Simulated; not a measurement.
CaC2 (Immm) from a database structure, relaxed with r2SCAN, was run in a PAW code under altered settings. All numbers are computed, without spin polarisation but where a row says otherwise.

```
CELL_PARAMETERS angstrom
3.77735 0.04316 -0.11063
1.84188 3.63022 -0.14824
0.20608 0.83693 7.16805
ATOMIC_POSITIONS crystal
Ca 0.25002 0.00000 0.75001
Ca 0.74998 0.00000 0.24999
C 0.06464 0.37186 0.06412
C 0.93536 0.62814 0.93588
C 0.43528 0.62816 0.43589
C 0.56472 0.37184 0.56411
```

The base run's other keys:
```yaml
kpoints:
  mp_grid: { grid: [4, 4, 2] }
hamiltonian:
  xc: hse06
scf:
  occupations: { method: fixed }
  n_extra_bands: 5
```

It takes 13 iterations with 1909 plane waves at 420 eV and 20 k points, and leaves a mean stress of -0.16 GPa. The gap over this mesh is 3.785 eV. It ran on 4 threads of Arm Neoverse V1 (shared host).

Outcomes, with energy and stress as changes against the base:
```csv
setting,outcome,ΔF (meV/atom),Δ mean stress (GPa),gap on the mesh (eV),iterations,wall time
"PBE hybrid, exx coeff 0.2, unscreened",converged,–,+0.2,4.136,13,24 s
"PBE hybrid, exx coeff 1.5, omega 0.5 1/Å",refused,–,–,–,–,0.03 s
hamiltonian.dispersion: d3bj,converged,-220,-2.1,3.785,13,25 s
```
A dash marks a value that wasn't obtained or can't be compared. Stress is positive in compression. The base took 25 s. The base's mesh is coarse for a hybrid, so its own values aren't converged.

- PBE hybrid, exx coeff 0.2, unscreened. That is 20 % exact exchange, at all ranges, against HSE06's 25 % screened at 0.208 1/Å. The mean stress moves by +0.2 GPa and the gap on the mesh by +0.352 eV (to 4.136). Totals of different functionals aren't comparable.
- PBE hybrid, exx coeff 1.5, omega 0.5 1/Å. The program doesn't start. Error: invalid value for `hamiltonian.xc.exx.coeff`: must be finite and in (0, 1]; got 1.5
- hamiltonian.dispersion: d3bj. The free energy moves by -220 meV an atom, the mean stress by -2.1 GPa and the gap on the mesh by 0.000 eV (to 3.785). A pairwise correction adds to energy, forces and stress and leaves the bands alone.

The program warns that its thresholds are loose for a hybrid's stress.

The meshes of the hybrids are coarse, so their gaps aren't converged to the digits shown.
